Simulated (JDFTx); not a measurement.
# SnS2 (Berndtite-2T) (P1) in JDFTx: convergence with cutoff

Aim: find how far cutoff must go before the results for SnS2 (Berndtite-2T) settle, at PBE. This setting moves, with any that are tied to it; all else stays.

All numbers are computed with JDFTx 1.7.0 (patched build); they aren't measurements. Logs are shortened: lines on timing, memory, paths and dates and some standing lists are left out, and cuts for length are marked. The log counts tension as positive stress, the text compression.

## (1) The cell of the first run

The typed cell holds 3 atoms: a = 3.639 Å, b = 3.639 Å, c = 5.868 Å, α = 90.00°, β = 90.00°, γ = 120.00°.

The cell isn't the ideal one: atoms moved at random, drawn with an rms of 0.1 Å.

## (2) With cutoff 380.959 eV

The input, SnS2.in:

```
lattice \
    6.8767133675    -3.4383566838     0.0000000000 \
    0.0000000000     5.9554084709     0.0000000000 \
    0.0000000000     0.0000000000    11.0889128993
coords-type Cartesian
ion Sn     0.1634801069    -0.1275052954    -0.0185073956 1
ion S      3.3279716808     1.9960742572     8.2787162367 1
ion S     -0.0871589036     3.9072422558     2.9113164593 1

ion-species pseudo/Sn.upf
ion-species pseudo/S.upf
elec-cutoff 14 112
elec-ex-corr gga-PBE
kpoint-folding 5 5 3
elec-smearing Fermi 0.0018374661
elec-n-bands 19
electronic-SCF nIterations 100 energyDiffThreshold 1e-09
electronic-minimize nIterations 30 energyDiffThreshold 1e-7
converge-empty-states yes
forces-output-coords Cartesian

dump-name run.$VAR
dump End Ecomponents EigStats BandEigs Kpoints Forces Stress
```

Potentials or basis: PseudoDojo-SR-PBE-0.5-standard.

Started as:

```bash
> jdftx -c 1 -i SnS2.in -o SnS2.out
```

Log:

```text
*************** JDFTx 1.7.0 (patched build) ***************

Input parsed successfully to the following command list (including defaults):
[... the input with its defaults ...]

---------- Setting up symmetries ----------

Found 24 point-group symmetries of the bravais lattice
Found 1 space-group symmetries with basis
Applied RMS atom displacement 0 bohrs to make symmetries exact.

---------- Initializing the Grid ----------
R =
[      6.87671     -3.43836            0  ]
[            0      5.95541            0  ]
[            0            0      11.0889  ]
unit cell volume = 454.131
G =
[    0.91369   0.527519         -0  ]
[          0    1.05504          0  ]
[          0         -0   0.566619  ]
Minimum fftbox size, Smin = [  36  36  56  ]
Chosen fftbox size, S = [  36  36  56  ]

---------- Initializing tighter grid for wavefunction operations ----------
R =
[      6.87671     -3.43836            0  ]
[            0      5.95541            0  ]
[            0            0      11.0889  ]
unit cell volume = 454.131
G =
[    0.91369   0.527519         -0  ]
[          0    1.05504          0  ]
[          0         -0   0.566619  ]
Minimum fftbox size, Smin = [  24  24  40  ]
Chosen fftbox size, S = [  24  24  40  ]

---------- Exchange Correlation functional ----------
Initalized PBE GGA exchange.
Initalized PBE GGA correlation.

---------- Setting up pseudopotentials ----------
Width of ionic core gaussian charges (only for fluid interactions / plotting) set to 0

Reading pseudopotential file 'pseudo/Sn.upf':
  'Sn' pseudopotential, 'PBE' functional
  Generated using ONCVPSP code by D. R. Hamann
  14 valence electrons, 3 orbitals, 6 projectors, 1001 radial grid points, with lMax = 2
    4D    l: 2   occupation: 10.0   eigenvalue: -0.949566
    5S    l: 0   occupation:  2.0   eigenvalue: -0.387678
    5P    l: 1   occupation:  2.0   eigenvalue: -0.135764
  Core radius for overlap checks: 2.33 bohrs.

Reading pseudopotential file 'pseudo/S.upf':
  'S' pseudopotential, 'PBE' functional
  Generated using ONCVPSP code by D. R. Hamann
  6 valence electrons, 2 orbitals, 6 projectors, 1001 radial grid points, with lMax = 2
    3S    l: 0   occupation:  2.0   eigenvalue: -0.634163
    3P    l: 1   occupation:  4.0   eigenvalue: -0.257567
  Core radius for overlap checks: 1.43 bohrs.

Initialized 2 species with 3 total atoms.

Folded 1 k-points by 5x5x3 to 75 k-points.

---------- Setting up k-points, bands, fillings ----------
Adding inversion symmetry to k-mesh for non-inversion-symmetric unit cell.
Reduced to 38 k-points under symmetry.
Computing the number of bands and number of electrons
Calculating initial fillings.
nElectrons:  26.000000   nBands: 19   nStates: 38

----- Setting up reduced wavefunction bases (one per k-point) -----
average nbasis = 1135.880 , ideal nbasis = 1136.233

---------- Setting up ewald sum ----------
Optimum gaussian width for ewald sums = 2.553389 bohr.
Real space sum over 1521 unit cells with max indices [  6  6  4  ]
Reciprocal space sum over 2873 terms with max indices [  6  6  8  ]

---------- Allocating electronic variables ----------
Initializing wave functions:  linear combination of atomic orbitals
Note: number of bands (19) exceeds available atomic orbitals (17)
Sn pseudo-atom occupations:   s ( 2 )  p ( 2 )  d ( 10 )
S pseudo-atom occupations:   s ( 2 )  p ( 4 )
	FillingsUpdate:  mu: +0.332520931  nElectrons: 26.000000
LCAOMinimize: Iter:   0  F: -85.5906009848321219  |grad|_K:  5.843e-03  alpha:  1.000e+00
	FillingsUpdate:  mu: +0.298306476  nElectrons: 26.000000
LCAOMinimize: Iter:   1  F: -85.6838711257916685  |grad|_K:  7.438e-04  alpha:  3.434e-01  linmin: -2.684e-01  cgtest:  8.737e-01
LCAOMinimize: Encountered beta<0, resetting CG.
[... 7 lines of inner loops ...]
LCAOMinimize: Iter:   5  F: -85.6855732171521680  |grad|_K:  3.500e-06  alpha:  6.056e-01  linmin: -4.937e-04  cgtest:  1.423e-02
	FillingsUpdate:  mu: +0.295398747  nElectrons: 26.000000
LCAOMinimize: Iter:   6  F: -85.6855732532467584  |grad|_K:  1.547e-06  alpha:  4.287e-01  linmin:  4.964e-07  cgtest: -5.460e-03
LCAOMinimize: Converged (|Delta F|<1.000000e-06 for 2 iters).

-------- Electronic minimization -----------
Will mix electronic density at each iteration.
	FillingsUpdate:  mu: +0.295398747  nElectrons: 26.000000
	FillingsUpdate:  mu: +0.279378818  nElectrons: 26.000000
SCF: Cycle:  0   F: -85.892342244840876   dF: -2.068e-01   |Residual|: 2.614e-01   |deigs|: 1.040e-01
	FillingsUpdate:  mu: +0.272982429  nElectrons: 26.000000
SCF: Cycle:  1   F: -85.948531665440498   dF: -5.619e-02   |Residual|: 1.167e-01   |deigs|: 1.458e-02
	FillingsUpdate:  mu: +0.272856248  nElectrons: 26.000000
SCF: Cycle:  2   F: -85.962918842304020   dF: -1.439e-02   |Residual|: 2.057e-02   |deigs|: 1.210e-02
	FillingsUpdate:  mu: +0.274406009  nElectrons: 26.000000
SCF: Cycle:  3   F: -85.963047896679996   dF: -1.291e-04   |Residual|: 8.054e-03   |deigs|: 2.563e-03
	FillingsUpdate:  mu: +0.275438764  nElectrons: 26.000000
SCF: Cycle:  4   F: -85.963129511062988   dF: -8.161e-05   |Residual|: 1.779e-03   |deigs|: 1.379e-03
	FillingsUpdate:  mu: +0.275559846  nElectrons: 26.000000
SCF: Cycle:  5   F: -85.963137281574987   dF: -7.771e-06   |Residual|: 9.673e-04   |deigs|: 1.718e-04
	FillingsUpdate:  mu: +0.275711642  nElectrons: 26.000000
SCF: Cycle:  6   F: -85.963138813355386   dF: -1.532e-06   |Residual|: 2.173e-04   |deigs|: 2.184e-04
	FillingsUpdate:  mu: +0.275715492  nElectrons: 26.000000
SCF: Cycle:  7   F: -85.963139041896824   dF: -2.285e-07   |Residual|: 9.102e-05   |deigs|: 4.009e-05
	FillingsUpdate:  mu: +0.275712477  nElectrons: 26.000000
SCF: Cycle:  8   F: -85.963139117914309   dF: -7.602e-08   |Residual|: 3.705e-05   |deigs|: 2.741e-05
	FillingsUpdate:  mu: +0.275710774  nElectrons: 26.000000
SCF: Cycle:  9   F: -85.963139148170043   dF: -3.026e-08   |Residual|: 2.158e-05   |deigs|: 2.072e-05
	FillingsUpdate:  mu: +0.275710769  nElectrons: 26.000000
SCF: Cycle: 10   F: -85.963139160270927   dF: -1.210e-08   |Residual|: 8.500e-06   |deigs|: 1.719e-05
	FillingsUpdate:  mu: +0.275710992  nElectrons: 26.000000
SCF: Cycle: 11   F: -85.963139165423954   dF: -5.153e-09   |Residual|: 5.813e-06   |deigs|: 1.290e-05
	FillingsUpdate:  mu: +0.275710834  nElectrons: 26.000000
SCF: Cycle: 12   F: -85.963139167089324   dF: -1.665e-09   |Residual|: 2.583e-06   |deigs|: 1.030e-05
	FillingsUpdate:  mu: +0.275710836  nElectrons: 26.000000
SCF: Cycle: 13   F: -85.963139168110004   dF: -1.021e-09   |Residual|: 1.675e-06   |deigs|: 1.289e-05
	FillingsUpdate:  mu: +0.275710795  nElectrons: 26.000000
SCF: Cycle: 14   F: -85.963139168349997   dF: -2.400e-10   |Residual|: 9.733e-07   |deigs|: 5.494e-06
	FillingsUpdate:  mu: +0.275710797  nElectrons: 26.000000
SCF: Cycle: 15   F: -85.963139168510878   dF: -1.609e-10   |Residual|: 1.260e-06   |deigs|: 4.054e-06
SCF: Converged (|Delta E|<1.000000e-09 for 2 iters).

Setting wave functions to eigenvectors of Hamiltonian
Converging empty states (this may take a while):
EmptyStates: None of the convergence criteria satisfied.
|deigs|: 8.297e-05

# Stress tensor in Cartesian coordinates [Eh/a0^3]:
[    0.0126252 -4.20722e-06 -3.25108e-07  ]
[ -4.20722e-06    0.0126297  -2.5563e-06  ]
[ -3.25108e-07  -2.5563e-06    0.0127896  ]

# Ionic positions in cartesian coordinates:
ion Sn   0.163480106900000  -0.127505295400000  -0.018507395600000 1
ion S   3.327971680800000   1.996074257200000   8.278716236699999 1
ion S  -0.087158903600000   3.907242255799999   2.911316459300000 1

# Forces in Cartesian coordinates:
force Sn  -0.014869139173812   0.006668008902443   0.013301528311217 1
force S   0.007717208747398  -0.003705421378418  -0.006742110977078 1
force S   0.007157769397643  -0.002961313337936  -0.006562477684553 1

# Energy components:
   Eewald =      -59.5418242285283412
       EH =       25.4811897312685574
     Eloc =      -72.1125468807134382
      Enl =      -14.4510508712793584
      Exc =      -27.6001792206954200
 Exc_core =       12.5748084412685852
       KE =       49.6864641386958255
-------------------------------------
     Etot =      -85.9631388899835969
       TS =        0.0000002785272789
-------------------------------------
        F =      -85.9631391685108781

IonicMinimize: Iter:   0  F: -85.963139168510878  |grad|_K:  8.591e-03
IonicMinimize: None of the convergence criteria satisfied after 0 iterations.

#--- Lowdin population analysis ---
# oxidation-state Sn +0.682
# oxidation-state S -0.255 -0.274

Dumping 'run.eigStats' ...
	eMin: -0.521392 at state 32 ( [ +0.400000 -0.400000 +0.000000 ] spin 0 )
	HOMO: +0.256916 at state 1 ( [ +0.000000 +0.000000 +0.333333 ] spin 0 )
	mu  : +0.275711
	LUMO: +0.294078 at state 25 ( [ +0.400000 +0.000000 -0.333333 ] spin 0 )
	eMax: +0.645800 at state 34 ( [ +0.400000 -0.400000 -0.333333 ] spin 0 )
	HOMO-LUMO gap: +0.037161
	Optical gap  : +0.055566 at state 33 ( [ +0.400000 -0.400000 +0.333333 ] spin 0 )
WARNING: the last solve of the electrons (or of bands or displaced states from it) ended unconverged.
Done!
[note: mu as printed may lie anywhere between the filled and the empty levels]
```

It took 39 s on 1 thread of AMD EPYC 7R13 (Zen 3), shared host; peak memory 0.09 GiB.

What came out:

```yaml
Free_energy: -2339.1762 eV
Pressure: -373.1 GPa
Largest_force: 1.082 eV/Å
Band_gap_on_the_k_mesh: 1.01 eV, indirect (least direct gap 1.51 eV)
Loewdin_charges: Sn +0.68; S -0.26, -0.27 e
```

## (3) With cutoff 489.805 eV

Changes to SnS2.in since step 2:

```diff
@@ -11,3 +11,3 @@
 ion-species pseudo/S.upf
-elec-cutoff 14 112
+elec-cutoff 18 144
 elec-ex-corr gga-PBE
```

Potentials or basis: PseudoDojo-SR-PBE-0.5-standard.

Started as:

```bash
> jdftx -c 1 -i SnS2.in -o SnS2.out
```

Run time: 62 s. Hardware: 1 thread of AMD EPYC 7R13 (Zen 3), shared host; peak memory 0.11 GiB.

Results:

```
Free energy            : -2383.1900 eV
Pressure               : -176.8 GPa
Largest force          : 1.016 eV/Å
Band gap on the k mesh : 1.22 eV, indirect (least direct gap 1.72 eV)
Loewdin charges        : Sn +0.74; S -0.29, -0.31 e
```

## (4) With cutoff 598.65 eV

Changes to SnS2.in since step 3:

```diff
@@ -11,3 +11,3 @@
 ion-species pseudo/S.upf
-elec-cutoff 18 144
+elec-cutoff 22 176
 elec-ex-corr gga-PBE
```

Started as:

```bash
> jdftx -c 1 -i SnS2.in -o SnS2.out
```

It took 76 s on 1 thread of AMD EPYC 7R13 (Zen 3), shared host; peak memory 0.14 GiB.

Results:

```
Free energy            : -2397.7670 eV
Pressure               : -58.7 GPa
Largest force          : 1.067 eV/Å
Band gap on the k mesh : 1.28 eV, indirect (least direct gap 1.79 eV)
Loewdin charges        : Sn +0.76; S -0.30, -0.32 e
```

## (5) With cutoff 680.285 eV

Changes to SnS2.in since step 4:

```diff
@@ -11,3 +11,3 @@
 ion-species pseudo/S.upf
-elec-cutoff 22 176
+elec-cutoff 25 200
 elec-ex-corr gga-PBE
```

Started as:

```bash
> jdftx -c 1 -i SnS2.in -o SnS2.out
```

Run time: 78 s. Hardware: 1 thread of AMD EPYC 7R13 (Zen 3), shared host; peak memory 0.16 GiB.

Results:

| Quantity | Value |
| --- | --- |
| Free energy | -2400.9498 eV |
| Pressure | -18.3 GPa |
| Largest force | 1.076 eV/Å |
| Band gap on the k mesh | 1.30 eV, indirect (least direct gap 1.80 eV) |
| Loewdin charges | Sn +0.77; S -0.31, -0.33 e |

## (6) With cutoff 789.13 eV

Changes to SnS2.in since step 5:

```diff
@@ -11,3 +11,3 @@
 ion-species pseudo/S.upf
-elec-cutoff 25 200
+elec-cutoff 29 232
 elec-ex-corr gga-PBE
```

Potentials or basis: PseudoDojo-SR-PBE-0.5-standard.

Started as:

```bash
> jdftx -c 1 -i SnS2.in -o SnS2.out
```

Wall time 2.2 min (1 thread of AMD EPYC 7R13 (Zen 3), shared host); peak memory 0.19 GiB.

What came out:

```yaml
Free_energy: -2401.9398 eV
Pressure: -0.2 GPa
Largest_force: 1.077 eV/Å
Band_gap_on_the_k_mesh: 1.30 eV, indirect (least direct gap 1.81 eV)
Loewdin_charges: Sn +0.77; S -0.31, -0.33 e
```

## (7) With cutoff 870.764 eV

Changes to SnS2.in since step 6:

```diff
@@ -11,3 +11,3 @@
 ion-species pseudo/S.upf
-elec-cutoff 29 232
+elec-cutoff 32 256
 elec-ex-corr gga-PBE
```

Started as:

```bash
> jdftx -c 1 -i SnS2.in -o SnS2.out
```

Wall time 2.5 min (1 thread of AMD EPYC 7R13 (Zen 3), shared host); peak memory 0.22 GiB.

It converged, with:

```
Free energy            : -2402.0445 eV
Pressure               : 2.7 GPa
Largest force          : 1.076 eV/Å
Band gap on the k mesh : 1.30 eV, indirect (least direct gap 1.81 eV)
Loewdin charges        : Sn +0.77; S -0.31, -0.33 e
```

## (8) With cutoff 979.61 eV

Changes to SnS2.in since step 7:

```diff
@@ -11,3 +11,3 @@
 ion-species pseudo/S.upf
-elec-cutoff 32 256
+elec-cutoff 36 288
 elec-ex-corr gga-PBE
```

Started as:

```bash
> jdftx -c 1 -i SnS2.in -o SnS2.out
```

It took 3.1 min on 1 thread of AMD EPYC 7R13 (Zen 3), shared host; peak memory 0.25 GiB.

The run converged. Its results:

```yaml
Free_energy: -2402.0570 eV
Pressure: 3.2 GPa
Largest_force: 1.076 eV/Å
Band_gap_on_the_k_mesh: 1.30 eV, indirect (least direct gap 1.81 eV)
Loewdin_charges: Sn +0.77; S -0.31, -0.33 e
```

## (9) With cutoff 1115.67 eV

Changes to SnS2.in since step 8:

```diff
@@ -11,3 +11,3 @@
 ion-species pseudo/S.upf
-elec-cutoff 36 288
+elec-cutoff 41 328
 elec-ex-corr gga-PBE
```

Potentials or basis: PseudoDojo-SR-PBE-0.5-standard.

Started as:

```bash
> jdftx -c 1 -i SnS2.in -o SnS2.out
```

Run time: 3.8 min. Hardware: 1 thread of AMD EPYC 7R13 (Zen 3), shared host; peak memory 0.3 GiB.

The run converged. Its results:

```
Free energy            : -2402.0574 eV
Pressure               : 3.2 GPa
Largest force          : 1.076 eV/Å
Band gap on the k mesh : 1.30 eV, indirect (least direct gap 1.81 eV)
Loewdin charges        : Sn +0.77; S -0.31, -0.33 e
```

## (10) With cutoff 1333.36 eV

Changes to SnS2.in since step 9:

```diff
@@ -11,3 +11,3 @@
 ion-species pseudo/S.upf
-elec-cutoff 41 328
+elec-cutoff 49 392
 elec-ex-corr gga-PBE
```

Started as:

```bash
> jdftx -c 1 -i SnS2.in -o SnS2.out
```

It took 5.1 min on 1 thread of AMD EPYC 7R13 (Zen 3), shared host; peak memory 0.39 GiB.

The run converged. Its results:

| Item | Value |
| --- | --- |
| Free energy | -2402.0576 eV |
| Pressure | 3.2 GPa |
| Largest force | 1.076 eV/Å |
| Band gap on the k mesh | 1.30 eV, indirect (least direct gap 1.81 eV) |
| Loewdin charges | Sn +0.77; S -0.31, -0.33 e |

## (11) Summary

```tsv
cutoff	energy less the tightest run, at zero smearing (meV/atom)	pressure (GPa)	largest force (eV/Å)	gap on the mesh (eV)	SCF cycles	CPU time (s)	peak memory (GiB)
380.959 eV	20960.48	-373.10	1.082	1.011	16	39	0.09
489.805 eV	6289.21	-176.80	1.016	1.222	16	62	0.11
598.65 eV	1430.22	-58.65	1.067	1.283	17	76	0.14
680.285 eV	369.26	-18.28	1.076	1.297	18	78	0.16
789.13 eV	39.29	-0.24	1.077	1.303	18	130	0.19
870.764 eV	4.37	2.68	1.076	1.304	18	150	0.22
979.61 eV	0.20	3.22	1.076	1.304	18	180	0.25
1115.67 eV	0.09	3.23	1.076	1.304	18	230	0.3
1333.36 eV	0.00	3.23	1.076	1.304	18	310	0.39
```

Against the tightest run, the energy stays within 1 meV/atom from 979.61 eV on; the pressure stays within 0.1 GPa from 979.61 eV on; the largest force stays within 0.005 eV/Å from 680.285 eV on; the gap on the mesh stays within 0.01 eV from 680.285 eV on. The tightest run that finished is the yardstick and may itself not be fully converged.

Caveats: the empty levels aren't tightly converged; spin-orbit coupling is left out, which moves the levels of the heavy elements; an odd mesh through Γ misses points on the zone boundary, where band edges often lie.
